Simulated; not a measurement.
Wanted: the native input for a run.

```yaml
Task: single point
Functional: PBE
Potentials_or_basis: built-in PAW
Cutoff: 350 eV
Density_cutoff: 1400 eV
k_mesh: 8 × 8 × 5
Occupations: fermi-dirac, width 0.05 eV
Spin: no spin polarisation
```

CdO:

```
Cd O
1.0
     3.64389    0.00000    0.00000
    -1.82195    3.15571    0.00000
     0.00000    0.00000    5.72849
Cd O
2 2
Direct
  0.33333 0.66667 0.99866
  0.66667 0.33333 0.49866
  0.33333 0.66667 0.38624
  0.66667 0.33333 0.88624
```

Measurements of this composition are mostly on another form, of space group No. 225.

These files were run (other wordings do the same):

input.yaml

```yaml
crystal:
  lattice:
    - [3.6438946123, 0.0, 0.0]
    - [-1.8219473062, 3.155705303, 0.0]
    - [0.0, 0.0, 5.72849411]
  atoms:
    - { symbol: Cd, position: [0.3333333333, 0.6666666667, 0.99866152] }
    - { symbol: Cd, position: [0.6666666667, 0.3333333333, 0.49866152] }
    - { symbol: O, position: [0.3333333333, 0.6666666667, 0.38623848] }
    - { symbol: O, position: [0.6666666667, 0.3333333333, 0.88623848] }
hamiltonian:
  xc: pbe
  pseudopotentials: { kind: paw }
kpoints:
  mp_grid: { grid: [8, 8, 5] }
scf:
  occupations: { method: fermi_dirac, width: 0.05 }
basis:
  ecutwfc: "350 eV"
output:
  forces: true
  stress: true
  eigenvalues: true
```

Potentials or basis: built-in PAW.

Launch:

```bash
$ dft run input.yaml --threads 2 --pin off --max-ram 5632MiB --backend cpu --events-out ev --progress --plain --runs-dir out
```

It gave:

```json
{"Pressure": "2.6 GPa", "Largest force": "0.009 eV/Å", "Band gap on the k mesh": "none (metal or under the smearing width)"}
```

Caveat: the pressure holds a Pulay correction of +4.0 GPa for the finite cutoff; the cutoff lies under the one recommended for these potentials.

Run time: 1.9 s on 2 threads of Arm Neoverse V1 (shared host), peak memory 0.36 GiB.
